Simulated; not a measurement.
**Ta14Mo: course of a relaxation**

All numbers below come from DFT PBE, scalar-relativistic, plane waves, PAW. Run with 420 eV cutoff, 4×4×4 k-mesh, shifted by half a step, Gaussian smearing of 0.10 eV, no spin polarisation.

What was changed: Mo after trading places with the vacancy, charge +0, atoms relaxed.

Spin-orbit coupling is left out, which matters for the bands and energies of heavy elements.

In a supercell of 15 atoms the defect feels its periodic images, and the cell reads as a metal on the mesh, so a level in the gap can't be told from a carrier in the bands.

Spin polarisation was left out.

Command:

```bash
dft run input.yaml --threads 4 --pin off --max-ram 10240MiB --backend cpu --events-out ev --progress --plain --runs-dir out
```

Input:

```yaml
crystal:
  lattice:
    - [6.6381247865, 0.0, 0.0]
    - [0.0, 6.6381247865, 0.0]
    - [0.0, 0.0, 6.6381247865]
  atoms:
    - { symbol: Mo, position: [0.25, 0.25, 0.25] }
    - { symbol: Ta, position: [0.5, 0.0, 0.0] }
    - { symbol: Ta, position: [0.0, 0.5, 0.0] }
    - { symbol: Ta, position: [0.0, 0.0, 0.5] }
    - { symbol: Ta, position: [0.5, 0.5, 0.0] }
    - { symbol: Ta, position: [0.5, 0.0, 0.5] }
    - { symbol: Ta, position: [0.75, 0.25, 0.25] }
    - { symbol: Ta, position: [0.0, 0.5, 0.5] }
    - { symbol: Ta, position: [0.25, 0.75, 0.25] }
    - { symbol: Ta, position: [0.25, 0.25, 0.75] }
    - { symbol: Ta, position: [0.5, 0.5, 0.5] }
    - { symbol: Ta, position: [0.75, 0.75, 0.25] }
    - { symbol: Ta, position: [0.75, 0.25, 0.75] }
    - { symbol: Ta, position: [0.25, 0.75, 0.75] }
    - { symbol: Ta, position: [0.75, 0.75, 0.75] }
basis:
  ecutwfc: 420
  xc_grid: 2
kpoints:
  mp_grid: { grid: [4, 4, 4], shift: [0.5, 0.5, 0.5] }
hamiltonian:
  xc: pbe
scf:
  occupations: { method: gaussian, width: 0.1 }
output:
  forces: true
  stress: false
  eigenvalues: true
  write_density: true
  write_potential: true
  elf: true
  volumetric_format: npy
relax:
  adjacent_minimum: "off"
  f_tol: 0.02
  max_steps: 60
```

F is the free energy.

At step 2 the energy rises: a step can overshoot before the optimiser corrects it.

Steps:

```
step F − F(1) (eV) largest force component (eV/Å)
   1         0.0000                           0.382
   2         0.3295                           0.831
   3        -0.0976                           0.093
   4        -0.1012                           0.056
   5        -0.1053                           0.050
   6        -0.1060                           0.016
   7        -0.1060                           0.016
```

Relaxed structure:

```
CELL_PARAMETERS angstrom
6.63812 0.00000 0.00000
0.00000 6.63812 0.00000
0.00000 0.00000 6.63812
ATOMIC_POSITIONS crystal
Mo 0.25798 0.25798 0.25798
Ta 0.49035 0.00476 0.00476
Ta 0.00476 0.49035 0.00476
Ta 0.00476 0.00476 0.49035
Ta 0.49765 0.49765 0.00224
Ta 0.49765 0.00224 0.49765
Ta 0.75111 0.24622 0.24622
Ta 0.00224 0.49765 0.49765
Ta 0.24622 0.75111 0.24622
Ta 0.24622 0.24622 0.75111
Ta 0.50013 0.50013 0.50013
Ta 0.75053 0.75053 0.24269
Ta 0.75053 0.24269 0.75053
Ta 0.24269 0.75053 0.75053
Ta 0.75720 0.75720 0.75720
```

Symmetry: R3m, No. 160, trigonal system. Conventional cell: a = 9.388 Å, b = 9.388 Å, c = 11.498 Å, α = 90.00°, β = 90.00°, γ = 120.00°. Mo (site symmetry 3m) has 7 Ta at 2.78 to 2.83 Å as nearest neighbours. Ta (site symmetry m) is surrounded by 1 Mo at 2.83 Å and 7 Ta at 2.83 to 2.92 Å. Around Ta (site symmetry m) lie 1 Mo at 2.82 Å and 7 Ta at 2.86 to 2.93 Å. Ta (site symmetry m) is surrounded by 7 Ta at 2.83 to 2.91 Å. Around Ta (site symmetry 3m) lie 1 Mo at 2.78 Å and 7 Ta at 2.91 to 2.96 Å. Ta (site symmetry m) has 13 Ta at 2.86 to 3.42 Å as nearest neighbours. Around Ta (site symmetry 3m) lie 10 Ta at 2.92 to 3.22 Å.

The run converged. Time: 85 s on 4 threads of Arm Neoverse V2, with other jobs on the host, peak memory 1 GiB.